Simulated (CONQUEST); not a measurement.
# SiO2 in CONQUEST: convergence with k mesh

Input of the first run (k mesh 1 × 1 × 1); the others differ in this setting and in those tied to it:

The input Conquest_input:

```
IO.Title SiO2
IO.Coordinates coords.dat
IO.FractionalAtomicCoords T
IO.Iprint 2
IO.Iprint_init 1
General.NumberOfSpecies 2
General.PseudopotentialType hamann
AtomMove.TypeOfRun static
AtomMove.FullStress T
Grid.GridCutoff 150
DM.SolutionMethod diagon
Diag.MPMesh T
Diag.GammaCentred T
Diag.MPMeshX 1
Diag.MPMeshY 1
Diag.MPMeshZ 1
Diag.kT 0.00183747
minE.SCTolerance 1e-6
SC.MaxIters 100
IO.AtomChargeOutput T
%block ChemicalSpeciesLabel
1 28.090 Si
2 16.000 O
%endblock
```

coords.dat

```
    9.3628010105     0.0000000000     0.0000000000
    0.0000000000     9.3628010105     0.0000000000
    0.0000000000     0.0000000000    13.8164348981
12
  0.0036885000   0.4999495000   0.2462275000 1 T T T
  0.5036885000   0.9999495000   0.7462275000 1 T T T
  0.4996675000   0.5097715000   0.4954645000 1 T T T
  0.9996675000   0.0097715000   0.9954645000 1 T T T
  0.4088055000   0.2481375000   0.6265575000 2 T T T
  0.9088055000   0.7481375000   0.1265575000 2 T T T
  0.2576645000   0.9100435000   0.8756195000 2 T T T
  0.7576645000   0.4100435000   0.3756195000 2 T T T
  0.2423850000   0.5945380000   0.3726690000 2 T T T
  0.7423850000   0.0945380000   0.8726690000 2 T T T
  0.0972980000   0.2550750000   0.1269920000 2 T T T
  0.5972980000   0.7550750000   0.6269920000 2 T T T
```

Potentials or basis: PseudoDojo NC PBEsol, DZP, grid cutoff 150 Ha.

Run with:

```bash
$ OMP_NUM_THREADS=1 Conquest
```

The cell isn't the ideal one: atoms moved at random.

The cell comes from a database or a generator and needn't be the stable form of this composition.

Hardware: 1 thread of AMD EPYC 7R43 64-Core Processor (Zen 3), with other jobs on the host.

```csv
k mesh,"energy less the tightest run, at zero smearing (meV/atom)",pressure (GPa),largest force (eV/Å),gap on the mesh (eV),SCF cycles,CPU time (s),peak memory (GiB)
1 × 1 × 1,68.76,6.99,2.977,6.202,8,72,1.4
2 × 2 × 1,-0.33,6.21,2.811,6.243,7,70,1.4
2 × 2 × 2,-0.78,6.18,2.812,6.243,7,74,1.4
3 × 3 × 2,0.01,6.25,2.811,6.243,7,81,1.4
4 × 4 × 3,0.00,6.24,2.811,6.243,7,97,1.4
5 × 5 × 3,0.00,6.24,2.811,6.243,7,110,1.3
6 × 6 × 4,0.00,6.24,2.811,6.243,7,170,1.3
7 × 7 × 5,0.00,6.24,2.811,6.243,7,180,1.3
8 × 8 × 6,0.00,6.24,2.811,6.243,7,350,1.4
```

Against the tightest run, the energy stays within 1 meV/atom from 2 × 2 × 1 on; the pressure stays within 0.1 GPa from 2 × 2 × 1 on; the largest force stays within 0.005 eV/Å from 2 × 2 × 1 on; the gap on the mesh stays within 0.01 eV from 2 × 2 × 1 on. Meshes of other sizes hit other points, so gaps and Fermi surfaces needn't settle smoothly. The tightest run that finished is the yardstick and may itself not be fully converged.

Caveat, for the tightest run too: the basis of atomic orbitals isn't converged, which shifts pressures, moduli and gaps.
